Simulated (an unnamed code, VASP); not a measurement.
**GaAs: VASP beside the unnamed code**

The input POSCAR:

```
GaAs
1.0
    0.0000000000      2.8268500000      2.8268500000
    2.8268500000      0.0000000000      2.8268500000
    2.8268500000      2.8268500000      0.0000000000
Ga As
1 1
Direct
    0.0000000000      0.0000000000      0.0100000000
    0.2500000000      0.2500000000      0.2500000000
```

The input INCAR.step1:

```
PREC     = Accurate       # precision mode
ENCUT    = 520            # plane-wave cutoff, eV
ISMEAR   = -1             # smearing method
SIGMA    = 0.02           # smearing width, eV
LREAL    = False          # projectors in reciprocal space
LASPH    = True           # aspherical terms in the spheres
NELM     = 80             # most SCF steps
NBANDS   = 16             # bands
GGA      = PE             # functional
ALGO     = Normal         # electronic algorithm
EDIFF    = 1E-4           # SCF threshold, eV
LWAVE    = True           # write WAVECAR
LCHARG   = False          # write CHGCAR
```

Contents of INCAR.step2:

```
PREC     = Accurate       # precision mode
ENCUT    = 520            # plane-wave cutoff, eV
EDIFF    = 1E-7           # SCF threshold, eV
ISMEAR   = -1             # smearing method
SIGMA    = 0.02           # smearing width, eV
LREAL    = False          # projectors in reciprocal space
LASPH    = True           # aspherical terms in the spheres
NELM     = 80             # most SCF steps
ALGO     = Normal         # electronic algorithm
ISIF     = 2              # what is computed and relaxed
LWAVE    = False          # write WAVECAR
LCHARG   = False          # write CHGCAR
METAGGA  = R2SCAN         # meta-GGA
LMIXTAU  = True         
NBANDS   = 16             # bands
ISTART   = 1
```

Contents of KPOINTS:

```
Automatic mesh
0
Gamma
  4 4 4
```

Input for the unnamed code:

```yaml
crystal:
  lattice:
    - [0.0, 2.82685, 2.82685]
    - [2.82685, 0.0, 2.82685]
    - [2.82685, 2.82685, 0.0]
  atoms:
    - { symbol: Ga, position: [0.0, 0.0, 0.01] }
    - { symbol: As, position: [0.25, 0.25, 0.25] }
kpoints:
  mp_grid:
    grid: [4, 4, 4]
hamiltonian:
  xc: r2scan
  pseudopotentials:
    kind: paw
scf:
  convergence:
    dr2_threshold: 1.0e-07
  occupations:
    method: fermi_dirac
    width: 0.02
output:
  forces: true
```

Alike in both runs: task single point; functional r2SCAN; k mesh 4 × 4 × 4; occupations fermi-dirac, width 0.02 eV; no spin polarisation.

|  | VASP | unnamed code |
| --- | --- | --- |
| version | VASP 6.6.1 | unnamed code |
| potentials or method | VASP PAW PBE potentials, release 64 (Ga_d, As) | plane waves, PAW |
| plane-wave cutoff (eV) | 520 | 500 |
| valence electrons in the cell | 18 | 28 |

The unnamed code gave:

- gap on the k mesh at the Fermi level (eV): 0.89
- rms of the force components (eV/Å): 0.223

Question: Estimate VASP's values.

Answer: gap on the k mesh at the Fermi level (eV): 0.87; rms of the force components (eV/Å): 0.225.

Atom by atom the forces differ by 0.002 eV/Å (rms over components). The functional is the same, so the differences come from potentials, cutoffs and numerics. The two sets of potentials don't hold the same shells in valence.

Caveats: the k mesh is coarse (spacing up to 0.48 Å⁻¹), so the values aren't converged; the PAW data sets were made with another functional, which shifts forces and pressure a little (VASP). A k mesh can miss the band edges. r2SCAN opens gaps a little over a GGA but as a rule still falls short of measured ones.
